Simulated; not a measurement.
**CaHg under compression and expansion**

```cif
data_structure
_symmetry_space_group_name_H-M 'P 1'
_symmetry_Int_Tables_number 1
_cell_length_a 3.7547
_cell_length_b 3.7547
_cell_length_c 3.7547
_cell_angle_alpha 90.000
_cell_angle_beta 90.000
_cell_angle_gamma 90.000
_cell_volume 52.93
loop_
_atom_site_label
_atom_site_type_symbol
_atom_site_fract_x
_atom_site_fract_y
_atom_site_fract_z
_atom_site_occupancy
Ca1 Ca 0.00000 0.00000 0.00000 1
Hg1 Hg 0.50000 0.50000 0.50000 1
```

The runs use the primitive cell with vectors (3.755, 0.000, 0.000), (0.000, 3.755, 0.000), (0.000, 0.000, 3.755) Å, to which the k mesh refers.

The cell is the one relaxed in the Materials Project (mp-11286), not relaxed further here; entries there can be hypothetical.

Spin–orbit coupling is left out, though it moves levels of the heavy atoms by tenths of an eV or more.

Levels of theory: DFT, PBEsol, all-electron LAPW, scalar-relativistic; DFT, PBEsol, PAW with the program's default frozen-core files, scalar-relativistic.

For LAPW: a Γ-centred 9×9×9 k mesh, Fermi–Dirac smearing of 0.08 eV, basis error target 0.25 meV/atom, no spin polarisation. PAW takes a cutoff of 420 eV at this cell (files made with PBE, cores remade for this functional). The runs share mesh, smearing and spin set-up. Plane-wave (PAW) pressures include the program's estimate of the Pulay term.

The cell above is scaled evenly, with fractional coordinates and shape held.

| V/V(cell) | V (Å³/atom) | P, LAPW (GPa) | P, PAW (GPa) | free energy over the lowest listed, PAW (meV/atom) |
| --- | --- | --- | --- | --- |
| 0.9405 | 24.891 | 1.54 | 1.54 | 4.0 |
| 0.9700 | 25.672 | 0.12 | 0.12 | 0.0 |
| 1.0000 | 26.465 | -1.10 | -1.09 | 2.5 |
| 1.0300 | 27.259 | -2.12 | -2.11 | 10.5 |
| 1.0600 | 28.053 | -2.98 | -2.97 | 23.2 |

Problem. What do Birch–Murnaghan fits to the pressures give?

Solution. LAPW: V0 = 25.74 Å³/atom, B0 = 42 GPa, B0′ = 4.7; PAW: V0 = 25.75 Å³/atom, B0 = 42 GPa, B0′ = 4.7.

PAW's V0 lies 0.02 % from the all-electron value and its B0 0.0 %. Symmetry fixes shape and coordinates here, so this is the relaxed modulus.

Time and hardware: 10 timed runs behind this (inputs of 2 atoms) took 2.9 to 12 s of wall time each (median 7.8 s), on one thread (processor not recorded). The program was a development build.
